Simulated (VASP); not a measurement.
A run of VASP 6.6.1:

The input INCAR:

```
SYSTEM = HCl
ALGO = Fast
EDIFF = 1E-6
ENCUT = 520
GGA = PE
ISIF = 2
ISMEAR = -1
IVDW = 12
LASPH = .TRUE.
LCHARG = .FALSE.
LREAL = Auto
LWAVE = .FALSE.
NBANDS = 46
NELM = 100
PREC = Accurate
SIGMA = 0.0388
```

KPOINTS

```
Automatic mesh
0
Gamma
  2 2 2
  0.5 0.5 0.5
```

Contents of POSCAR:

```
HCl
1.0
    4.3203470000      5.8424950000     -4.4149410000
    4.3203470000     -5.8424950000      4.4149410000
   -4.3203470000     -5.8424950000     -4.4149410000
H Cl
8 8
Direct
    0.6153605812      0.0874152574      0.1824963333
    0.0934112167      0.0752877584      0.2155093354
    0.6799544095      0.6033673371      0.1982825125
    0.0137278071      0.3076554070     -0.0185846171
    0.5814798708     -0.0630519522      0.6322338235
    0.1776393090      0.0684436356      0.6482105977
    0.5796185284      0.3924081013      0.5600215292
    0.1698757800      0.6292982686      0.6491847074
    0.5112234198     -0.0104765399     -0.0063304451
    0.0330088009      0.0072991594      0.0462616488
    0.5057944453      0.5076176420      0.0270887665
   -0.0182736008      0.4476239130     -0.0199515609
    0.5114868350      0.0161064009      0.5212567078
    0.0067357160      0.0026166655      0.4796826582
    0.4902192907      0.4845471921      0.5173115608
   -0.0133267388      0.4922619798      0.4965423915
```

Potentials or basis: VASP PAW PBE potentials, release 64 (H, Cl).

The run is started by

```console
$ cat potpaw_PBE.64/H/POTCAR potpaw_PBE.64/Cl/POTCAR > POTCAR
$ mpirun -np 1 vasp_std > vasp.out
```

Hardware: 1 thread of Intel(R) Xeon(R) 6975P-C (Granite Rapids) (shared host).

Problem. How long does it take, and how much memory?

Solution. Run time: 68 s on 1 thread of Intel(R) Xeon(R) 6975P-C (Granite Rapids), with other jobs on the host, peak memory 0.52 GiB. Counts: scf iterations 16, k points 4.
